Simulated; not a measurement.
# Calculated gradients around a point defect for GaAs with Sb replacing As

Defect: Sb replacing As, neutral cell, 54 atoms; a supercell of GaAs (zinc blende type, F-43m) built from a structure deposited in the COD, with all atoms left at the host's positions.

Space group F-43m (No. 216); a = 16.9611 Å.

```
site  Wyckoff  site symmetry       x       y       z
 Ga1      16e            .3m  0.4167  0.0833  0.4167
 Ga3      24g           2.mm  0.7500  0.0833  0.7500
 Ga5      48h            ..m  0.7500  0.9167  0.5833
Ga14       4d           -43m  0.7500  0.7500  0.7500
Ga18      16e            .3m  0.0833  0.5833  0.9167
  Sb       4a           -43m  0.5000  0.0000  0.5000
As29      48h            ..m  0.6667  0.0000  0.6667
As32      16e            .3m  0.8333  0.8333  0.6667
As36      16e            .3m  0.1667  0.6667  0.8333
As42      24f           2.mm  0.0000  0.6667  0.0000
```

One atom of each set is listed; the run and its k-mesh use a cell of 54 atoms with edges of 11.99, 11.99, 11.99 Å.

All values are calculated (DFT, PBE, plane waves and PAW, scalar-relativistic, 420 eV cutoff, Γ-centred 2×2×2 k-points, Fermi–Dirac smearing 0.01 eV), not measured.

V_zz is the principal component of the electric field gradient with the largest magnitude, η = (V_xx − V_yy)/V_zz and C_Q = eQV_zz/h.

Moments used: Q(121Sb) = -543.0 mb; Q(69Ga) = 171.0 mb; Q(75As) = 311.0 mb.

**Question.** What gradients do the nuclei at and around the defect feel?

**Answer.** The run is not spin-polarised.

```json
{"site": "Sb", "atoms alike": "1", "distance (Å)": "0.00", "to the next image (Å)": "11.99", "V_zz (10²¹ V/m²)": "0.00", "η": "–", "C_Q (MHz)": "0"}
{"site": "Ga1", "atoms alike": "4", "distance (Å)": "2.45", "to the next image (Å)": "10.09", "V_zz (10²¹ V/m²)": "-2.70", "η": "0.00", "C_Q (MHz)": "-11.1"}
{"site": "As29", "atoms alike": "12", "distance (Å)": "4.00", "to the next image (Å)": "8.00", "V_zz (10²¹ V/m²)": "-0.41", "η": "0.08", "C_Q (MHz)": "-3.06"}
{"site": "Ga5", "atoms alike": "12", "distance (Å)": "4.69", "to the next image (Å)": "8.36", "V_zz (10²¹ V/m²)": "-0.017", "η": "0.27", "C_Q (MHz)": "-0.069"}
{"site": "As42", "atoms alike": "6", "distance (Å)": "5.65", "to the next image (Å)": "8.94", "V_zz (10²¹ V/m²)": "-0.030", "η": "0.97", "C_Q (MHz)": "-0.226"}
{"site": "Ga3", "atoms alike": "6", "distance (Å)": "6.16", "to the next image (Å)": "6.16", "V_zz (10²¹ V/m²)": "0.050", "η": "0.42", "C_Q (MHz)": "0.209"}
{"site": "As36", "atoms alike": "4", "distance (Å)": "6.92", "to the next image (Å)": "6.92", "V_zz (10²¹ V/m²)": "0.019", "η": "0.00", "C_Q (MHz)": "0.143"}
{"site": "As32", "atoms alike": "4", "distance (Å)": "6.92", "to the next image (Å)": "6.92", "V_zz (10²¹ V/m²)": "-0.027", "η": "0.00", "C_Q (MHz)": "-0.206"}
{"site": "Ga18", "atoms alike": "4", "distance (Å)": "7.34", "to the next image (Å)": "7.34", "V_zz (10²¹ V/m²)": "-0.018", "η": "0.00", "C_Q (MHz)": "-0.073"}
{"site": "Ga14", "atoms alike": "1", "distance (Å)": "7.34", "to the next image (Å)": "7.34", "V_zz (10²¹ V/m²)": "0.00", "η": "–", "C_Q (MHz)": "0"}
```

In the pure host every site is cubic and has no gradient, so all of these come from the defect and its images; values under about 0.05 can also be numerical noise.

The impurity has 4 Ga at 2.45 Å.

The defect repeats with the cell of 54 atoms, so it feels its images. Ga3, As36, As32, Ga18 and Ga14 lie about as near to a second image as to the first, so V_zz and η there (zeros too) aren't those beside a lone defect. Without spin–orbit coupling (the program notes it for Sb) the gradients can shift by some per cent, and by up to a factor of two as the program warns. With a gap of 0.5 eV on this mesh, small gradients can still move by 0.1 × 10²¹ V/m² or more as the k-mesh gets denser. The neighbours have not yet relaxed around the defect (largest force 1.5 eV/Å), and relaxing can change the values around it severalfold.

A run of the calculation behind this (54 atoms in its input) needed 32 s of wall time on 4 threads of Intel Xeon 6975P-C (Granite Rapids), with a peak memory of 5.8 GiB. Launch command: `dft run input.yaml --threads 4 --pin off --max-ram 8192MiB --backend cpu --events-out ev --progress --plain --runs-dir out`. The machine was shared with other jobs. The program was a development build.
